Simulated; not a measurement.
Runs of the program on KNi2S2. The structure is tetragonal, space group I4/mmm (No. 139). Conventional cell: a = 3.791 Å, b = 3.791 Å, c = 12.829 Å, α = 90.00°, β = 90.00°, γ = 90.00°. Ni (site symmetry -4m2) has 4 S at 2.36 Å and 4 Ni at 2.68 Å as nearest neighbours. K (site symmetry 4/mmm) has 8 S at 3.23 Å as nearest neighbours. S (site symmetry 4mm) has 4 Ni at 2.36 Å as nearest neighbours.

```csv
task,level,cell,smearing,points for each segment of the path,gap on the mesh (eV),pressure (GPa),moment (μB),relaxed volume (Å³/atom),largest force (eV/Å)
relaxation of cell and atoms,RPBE+D4,relaxed,fermi-dirac 0.05 eV,-,-,0.0,(a),(c),-
band structure,PBE,as given,fermi-dirac 0.05 eV,14,none,-3.3,2.52,-,1.22
relaxation of cell and atoms,revPBE+D3(BJ),relaxed,fermi-dirac 0.05 eV,-,none,0.0,0.00,16.97,-
single point,PBE,as given,gaussian 0.011 eV,-,none,(b),2.58,-,1.19
```

Alike in all rows: potentials or basis built-in PAW; spin collinear, ferromagnetic start; k mesh 10 × 10 × 10; cutoff (eV) 420.

**Question.** Estimate the missing entries.

**Answer.** (a) 2.12; (b) -3.2; (c) 18.07.

Caveats: the plane-wave basis is chosen anew once the cell has moved, so the energies of steps on either side of that aren't comparable (some runs); the PAW data sets come from PBE, with cores solved anew for the run's functional, which leaves a small shift of forces and pressure (some runs); forces of over 1 eV/Å show positions far from the minimum, so gaps and moduli don't describe the material at rest (some runs); pairwise dispersion overbinds metals, which lowers pressure and volume (some runs); the starting moments weren't kept (some runs).

A gap of «none» marks a metal or a gap under the smearing width.

Wall times with 5 atoms in the input: PBE single point, 30 s; PBE band structure, 43 s; RPBE+D4 cell relaxation, 73 s; revPBE+D3(BJ) cell relaxation, 2.8 min. They ran on 2 threads of Intel Xeon 6975P-C (Granite Rapids) or Intel Xeon Platinum 8259CL (Skylake/Cascade Lake). Launch command: `dft run input.yaml --threads 2 --pin off --max-ram 5632MiB --backend cpu --events-out ev --progress --plain --runs-dir out`. This isn't a like-for-like benchmark. The hosts were shared, and the program was a development build.
